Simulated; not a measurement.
# GeS2 (P4_2/nmc): reference runs

Aim: a first look at GeS2 with PBE, on the cell as given and on a disturbed one.

Everything below comes from runs of the program. Logs are shortened: lines on timing, memory, paths and dates and some standing lists are left out, and cuts for length are marked.

## (1) The structure

The structure is tetragonal, space group P4_2/nmc (No. 137). The conventional cell has a = 3.487 Å, b = 3.487 Å, c = 11.380 Å, α = 90.00°, β = 90.00°, γ = 90.00°. Ge (site symmetry -4m2) has 4 S at 2.24 Å as nearest neighbours. Around S (site symmetry 2mm) lie 2 Ge at 2.24 Å.

Measurements of this composition are mostly on another form, of space group No. 14.

## (2) Single point, PBE

input.yaml reads:

```yaml
crystal:
  lattice:
    - [3.48734955, 0.0, 0.0]
    - [0.0, 3.48734955, 0.0]
    - [0.0, 0.0, 11.38042621]
  atoms:
    - { symbol: Ge, position: [0.5, 0.5, 0.0] }
    - { symbol: Ge, position: [0.0, 0.0, 0.5] }
    - { symbol: S, position: [0.5, 0.0, 0.12345634] }
    - { symbol: S, position: [0.5, 0.0, 0.62345634] }
    - { symbol: S, position: [0.0, 0.5, 0.37654366] }
    - { symbol: S, position: [0.0, 0.5, 0.87654366] }
hamiltonian:
  xc: pbe
  pseudopotentials: { kind: paw }
kpoints:
  mp_grid: { grid: [8, 8, 3] }
scf:
  occupations: { method: fermi_dirac, width: 0.05 }
output:
  forces: true
  stress: true
  eigenvalues: true
  write_density: true
  write_potential: true
  elf: true
  volumetric_format: npy
```

Potentials or basis: built-in PAW.

Launch:

```bash
$ dft run input.yaml --threads 2 --pin off --max-ram 5120MiB --backend cpu --events-out ev --progress --plain --runs-dir out
```

The program printed:

```text
Warning: RAYON_NUM_THREADS=2 ignored (pool sized by the plan → 2); use --threads N
Engine: dft, aarch64-unknown-linux-gnu
Pseudopotentials: kind: paw
Pseudopotential: Ge, paw, valence charge 14, recommended cutoff 420 eV (normal), Ge.paw
Pseudopotential: S, paw, valence charge 6, recommended cutoff 420 eV (normal), S.paw
Functional definition: PBE
  parameter kappa = 0.804
  parameter beta = 0.06672455060314922
  exchange = pbe_x(kappa = kappa, mu = beta*pi^2/3)
  correlation = pbe_c(beta = beta)
Crystal: 6 atoms, lattice volume = 138.404 Å³
Basis set: ecut = 420 eV, 2667 PW (Γ), exchange–correlation on 48×48×160 points (8 copies of the dense FFT grid, shifted against one another)
Bands: 32, of which v1, the nominal top of the filled ones, is band 26 counted from 1 (25 counted from 0)
Symmetry: 16 space group operations
Space group: P42/nmc (ITA 137), of the structure as read, at distance tolerance 5.2e-5 Å
k-points: 30 of 192
Non-local potential: Ge, projectors of the file, l = 0: 2, l = 1: 2, l = 2: 3, l = 3: 1
Non-local potential: S, projectors of the file, l = 0: 2, l = 1: 2, l = 2: 2
PAW form: soft (Blöchl's): semilocal exchange-correlation on the pseudo side does not see the compensation charge
PAW one-centre angular grid: Ge, 590 points (default); XC on 64 Gauss nodes
PAW one-centre angular grid: S, 110 points (default); XC on 64 Gauss nodes
Initial density: superposition of atomic densities (neutral atoms: chi_scale 0, normalization atom), corrected by the library's trained network
Initial wavefunctions: pseudopotential atomic-orbital guess
Functional: x = pbe(κ = 0.804, μ = 0.2195149727645171), c = pbe(β = 0.06672455060314922)
SCF iter   1: F=—  HF=-12199.851063 eV  |F-HF|=—  |Δ(HF+E_count)|=         —  Δρ=1.16e-3  dr2=9.15e-4  ethr=1.77e-3  ⟨swp⟩=6.4  Hψ=4285  notcnv=0
preconditioner: auto → Resta (q_TF=auto, 2.318 Å⁻¹)  ε∞=4.5  [insulator: Δε(μ)=1.128 eV  Ē_g=9.567 eV  σ=0.050 eV  W_gap=1.00  n_scr=28 (ndim 8)  ℏωp=17.9 eV  f_vac=0.026  D(μ)=0.00/eV (n_scr^D=0)  ε∞_Penn≈4.5]
SCF iter   2: F=—  HF=-12199.849139 eV  |F-HF|=—  |Δ(HF+E_count)|=   1.92e-3  Δρ=6.37e-4  dr2=3.51e-4  ethr=1.76e-6  ⟨swp⟩=2.0  Hψ=2001  notcnv=0
SCF iter   3: F=—  HF=-12199.849381 eV  |F-HF|=—  |Δ(HF+E_count)|=   2.42e-4  Δρ=2.82e-4  dr2=7.44e-5  ethr=6.75e-7  ⟨swp⟩=2.0  Hψ=1572  notcnv=0
SCF iter   4: F=—  HF=-12199.850064 eV  |F-HF|=—  |Δ(HF+E_count)|=   6.83e-4  Δρ=8.73e-5  dr2=6.99e-6  ethr=1.43e-7  ⟨swp⟩=2.0  Hψ=1406  notcnv=0
SCF iter   5: F=—  HF=-12199.850064 eV  |F-HF|=—  |Δ(HF+E_count)|=   3.91e-7  Δρ=3.78e-5  dr2=1.21e-6  ethr=1.34e-8  ⟨swp⟩=2.0  Hψ=1694  notcnv=0
SCF iter   6: F=-12199.850065 eV  HF=-12199.850064 eV  |F-HF|=6.63e-8  |Δ(HF+E_count)|=   5.43e-7  Δρ=4.47e-6  dr2=3.57e-8  ethr=1.92e-10  ⟨swp⟩=8.2  Hψ=6767  notcnv=0
SCF 1 converged in 6 iterations: F = -12199.850065 eV  dr2 = 3.57e-8
SCF converged after 6 iterations
Free energy (F): -12199.850065 eV
Harris-Foulkes:  -12199.850064 eV  (|F-HF|=6.63e-8)
Internal energy: -12199.850064 eV  (E = F + TS)
E sigma→0 (E₀):  -12199.850064 eV
Entropy (-TS):   -0.000001 eV (-0.000 meV/atom)
Fermi energy:    5.816882 eV
--- Per-component energies (eV) ---
  E_band       = -420.241699
  E_kinetic    = 647.959709
  E_local      = -6631.588443  (includes V_loc(G=0)·N_el)
  E_nonlocal   = 956.676222
  E_hartree    = 2867.926301
  E_xc         = -537.496949
  E_vxc        = -476.226128  (∫ρ·V_xc dr)
  E_paw        = -6445.431315  (= ΣΔE_a)
  E_vpaw       = -652.916270  (= ΣTr[D̂ρ^β])
  E_aug_tail   = 0.000541  (compensation charges beyond the density's cutoff)
  E_ewald      = -3057.896131
  E_smearing   = -0.000001  (= −TS)
  E_closure    = -0.000000  (closes the sum)
  Σ components = -12199.850065   (vs F -12199.850065, Δ=0.00e0)
--- Forces (eV/Å), atoms counted from 1 ---
  atom   1  Ge     0.00000000     0.00000000     0.00000000
  atom   2  Ge     0.00000000     0.00000000    -0.00000000
  atom   3  S      0.00000000     0.00000000     0.31414477
  atom   4  S      0.00000000     0.00000000     0.31414477
  atom   5  S      0.00000000     0.00000000    -0.31414477
  atom   6  S      0.00000000     0.00000000    -0.31414477
  max |Σ_I F_I| component: 5.55e-17 eV/Å
--- Stress (GPa, compression-positive) ---
        2.235256       0.000000       0.000000
        0.000000       2.235256       0.000000
        0.000000       0.000000       3.081745
  P = ⅓ Tr σ = 2.5174 GPa (25.174 kbar)
--- Band table (eV; the first three rows and the last of 30) ---
  k-point 0: bands = ["-19.9178", "-19.9178", "-19.9050", "-19.9050", "-19.9050", "-19.9050", "-19.8838", "-19.8838", "-19.8368", "-19.8368", "-9.6696", "-9.5367", "-7.6697", "-7.3560", "-1.3204", "-0.4058", "1.9710", "1.9710", "2.0922", "2.0922", "2.3512", "3.9727", "4.6157", "4.6157", "4.9249", "4.9249", "6.3015", "7.0590", "7.2352", "7.3178", "10.8042", "10.8042"]
  k-point 1: bands = ["-19.9178", "-19.9178", "-19.9050", "-19.9050", "-19.9050", "-19.9050", "-19.8838", "-19.8838", "-19.8368", "-19.8368", "-9.6391", "-9.5729", "-7.5905", "-7.4340", "-1.1278", "-0.6824", "1.9818", "1.9818", "2.0796", "2.0796", "2.7503", "3.5275", "4.6548", "4.6548", "4.8844", "4.8844", "6.6249", "7.0706", "7.1182", "7.2469", "10.9136", "10.9136"]
  k-point 2: bands = ["-19.9166", "-19.9166", "-19.9055", "-19.9055", "-19.9049", "-19.9048", "-19.8827", "-19.8826", "-19.8378", "-19.8378", "-9.5397", "-9.4100", "-7.6083", "-7.3150", "-1.3679", "-0.7016", "1.2210", "1.4844", "2.0433", "2.1585", "2.5017", "3.7147", "4.3107", "4.3942", "4.6778", "4.9676", "6.7137", "7.1809", "8.1186", "8.1493", "10.5997", "10.6900"]
  k-point 29: bands = ["-19.9237", "-19.9237", "-19.9237", "-19.9237", "-19.8710", "-19.8710", "-19.8643", "-19.8643", "-19.8518", "-19.8518", "-6.9143", "-6.9143", "-6.9095", "-6.9095", "-4.2803", "-4.2803", "-0.0754", "-0.0754", "1.8665", "1.8665", "1.9691", "1.9691", "2.2534", "2.2534", "3.3812", "3.3812", "7.2474", "7.2474", "8.1813", "8.1813", "8.7384", "8.7384"]
```

It took 5.1 s on 2 threads of Arm Neoverse V1, shared host; peak memory 0.43 GiB.

Results:

```
Free energy            : -12199.8501 eV
Pressure               : 2.5 GPa
Largest force          : 0.314 eV/Å
Band gap on the k mesh : 1.13 eV, indirect (least direct gap 1.38 eV)
```

Forces on the atoms (eV/Å):
```
Ge   0.000  0.000  0.000
Ge   0.000  0.000  0.000
S    0.000  0.000  0.314
S    0.000  0.000  0.314
S    0.000  0.000 -0.314
S    0.000  0.000 -0.314
```

Levels at points of the mesh, in eV from the valence-band top:
```csv
k point,band 22,band 23,band 24,band 25,band 26,band 27,band 28,band 29,band 30,band 31
"(0.00, 0.00, 0.00)",-1.20,-0.55,-0.55,-0.25,-0.25,1.13,1.89,2.07,2.15,5.63
"(0.00, -0.50, 0.00)",-2.62,-1.73,-1.73,0.00,0.00,1.68,1.68,4.44,4.44,4.97
"(-0.50, -0.50, 0.00)",-3.15,-2.93,-2.93,-1.76,-1.76,2.02,2.02,2.77,2.77,3.91
```

Caveat: odd divisions of the mesh miss points on the zone boundary, where band edges often lie, so the gap on the mesh can be too wide; this functional lacks dispersion, which binds the layers, so the pressure and a relaxed spacing across them are unreliable.

## (3) Single point, PBE (atoms moved at random, drawn with an rms of 0.05 Å)

input.yaml reads:

```yaml
crystal:
  lattice:
    - [3.48734955, 0.0, 0.0]
    - [0.0, 3.48734955, 0.0]
    - [0.0, 0.0, 11.38042621]
  atoms:
    - { symbol: Ge, position: [0.494374, 0.501887, -0.001662] }
    - { symbol: Ge, position: [-0.000748, -0.017576, 0.503025] }
    - { symbol: S, position: [0.502651, 0.005402, 0.125941] }
    - { symbol: S, position: [0.497693, 0.00793, 0.626225] }
    - { symbol: S, position: [-0.00618, 0.496433, 0.375953] }
    - { symbol: S, position: [-0.005295, 0.512761, 0.877975] }
hamiltonian:
  xc: pbe
  pseudopotentials: { kind: paw }
kpoints:
  mp_grid: { grid: [8, 8, 3] }
scf:
  occupations: { method: fermi_dirac, width: 0.05 }
output:
  forces: true
  stress: true
  eigenvalues: true
```

Potentials or basis: built-in PAW.

Launch:

```bash
$ dft run input.yaml --threads 2 --pin off --max-ram 5120MiB --backend cpu --events-out ev --progress --plain --runs-dir out
```

The program printed:

```text
Warning: RAYON_NUM_THREADS=2 ignored (pool sized by the plan → 2); use --threads N
[... 9 set-up lines as earlier in the session ...]
Crystal: 6 atoms, lattice volume = 138.404 Å³
Basis set: ecut = 420 eV, 2667 PW (Γ), exchange–correlation on 48×48×160 points (8 copies of the dense FFT grid, shifted against one another)
Bands: 32, of which v1, the nominal top of the filled ones, is band 26 counted from 1 (25 counted from 0)
Symmetry: 1 space group operations
Space group: P1 (ITA 1), of the structure as read, at distance tolerance 5.2e-5 Å
k-points: 98 of 192 (time reversal used)
[... 3 set-up lines as earlier in the session ...]
[... 31 lines left out ...]
  E_vpaw       = -652.681998  (= ΣTr[D̂ρ^β])
  E_aug_tail   = 0.000570  (compensation charges beyond the density's cutoff)
  E_ewald      = -3070.903394
  E_smearing   = -0.000003  (= −TS)
  E_closure    = 0.000000  (closes the sum)
  Σ components = -12199.819155   (vs F -12199.819155, Δ=0.00e0)
--- Forces (eV/Å), atoms counted from 1 ---
  atom   1  Ge     0.03353151     0.09276651     1.05060555
  atom   2  Ge    -0.06171987     0.40001042    -0.50377075
  atom   3  S     -0.04706246    -0.07160350    -0.28295217
  atom   4  S      0.03607345    -0.06583708     0.30341932
  atom   5  S      0.02736484    -0.33070515     0.19726556
  atom   6  S      0.01180937    -0.02462845    -0.76450989
  max |Σ_I F_I| component: 5.76e-5 eV/Å
--- Stress (GPa, compression-positive) ---
        2.840738       0.008456      -0.072045
        0.008456       1.034538       0.376031
       -0.072045       0.376031       1.982603
  P = ⅓ Tr σ = 1.9526 GPa (19.526 kbar)
--- Band table (eV; the first three rows and the last of 98) ---
  k-point 0: bands = ["-19.9192", "-19.9113", "-19.9037", "-19.8982", "-19.8905", "-19.8849", "-19.8835", "-19.8670", "-19.8386", "-19.8266", "-9.6391", "-9.4762", "-7.6519", "-7.3244", "-1.3681", "-0.4393", "1.8309", "2.0489", "2.1672", "2.2569", "2.4033", "3.9667", "4.5421", "4.7070", "4.8606", "5.0360", "6.2670", "7.0053", "7.3216", "7.3918", "10.6905", "10.7523"]
  k-point 1: bands = ["-19.9192", "-19.9113", "-19.9037", "-19.8982", "-19.8905", "-19.8849", "-19.8835", "-19.8670", "-19.8386", "-19.8266", "-9.6158", "-9.5058", "-7.5709", "-7.4040", "-1.1734", "-0.7193", "1.8354", "2.0432", "2.1912", "2.2911", "2.7438", "3.5186", "4.5855", "4.7421", "4.8135", "4.9989", "6.5893", "6.9708", "7.2409", "7.3361", "10.7873", "10.8569"]
  k-point 2: bands = ["-19.9170", "-19.9111", "-19.9017", "-19.9000", "-19.8904", "-19.8865", "-19.8821", "-19.8658", "-19.8396", "-19.8276", "-9.5188", "-9.3570", "-7.5831", "-7.2762", "-1.3958", "-0.6895", "1.3996", "1.6528", "1.8958", "2.1125", "2.5141", "3.6850", "4.2552", "4.3232", "4.7731", "5.0822", "6.6103", "7.0691", "8.2177", "8.2693", "10.5377", "10.6344"]
  k-point 97: bands = ["-19.9315", "-19.9153", "-19.9094", "-19.9026", "-19.8711", "-19.8654", "-19.8547", "-19.8536", "-19.8513", "-19.8415", "-7.0854", "-6.9611", "-6.7721", "-6.7151", "-4.2665", "-4.1683", "-0.0436", "-0.0097", "1.8318", "1.8459", "1.9883", "1.9998", "2.2521", "2.3218", "3.3827", "3.3929", "7.1282", "7.2030", "8.0704", "8.1472", "8.6951", "8.8012"]
```

It took 18 s on 2 threads of Arm Neoverse V1, shared host; peak memory 0.56 GiB.

Results:

| Property | Result |
| --- | --- |
| Free energy | -12199.8192 eV |
| Pressure | 2.0 GPa |
| Largest force | 1.055 eV/Å |
| Band gap on the k mesh | 0.94 eV, indirect (least direct gap 1.23 eV) |

Forces on the atoms (eV/Å):
```
Ge   0.034  0.093  1.051
Ge  -0.062  0.400 -0.504
S   -0.047 -0.072 -0.283
S    0.036 -0.066  0.303
S    0.027 -0.331  0.197
S    0.012 -0.025 -0.765
```

Stress tensor (GPa, compression positive):
```
 2.84  0.01 -0.07
 0.01  1.03  0.38
-0.07  0.38  1.98
```

Levels at points of the mesh, in eV from the valence-band top:
| k point | band 24 | band 25 | band 26 | band 27 | band 28 | band 29 |
| --- | --- | --- | --- | --- | --- | --- |
| (0.00, 0.00, 0.00) | -0.62 | -0.47 | -0.29 | 0.94 | 1.68 | 2.00 |
| (0.00, -0.50, 0.00) | -1.87 | -0.05 | 0.00 | 1.41 | 1.45 | 4.10 |
| (-0.50, 0.00, 0.00) | -1.85 | -0.30 | -0.21 | 1.54 | 1.61 | 4.26 |
| (-0.50, -0.50, 0.00) | -3.02 | -1.91 | -1.90 | 1.74 | 1.82 | 2.51 |

Caveat: odd divisions of the mesh miss points on the zone boundary, where band edges often lie, so the gap on the mesh can be too wide. A k mesh can miss the band edges.
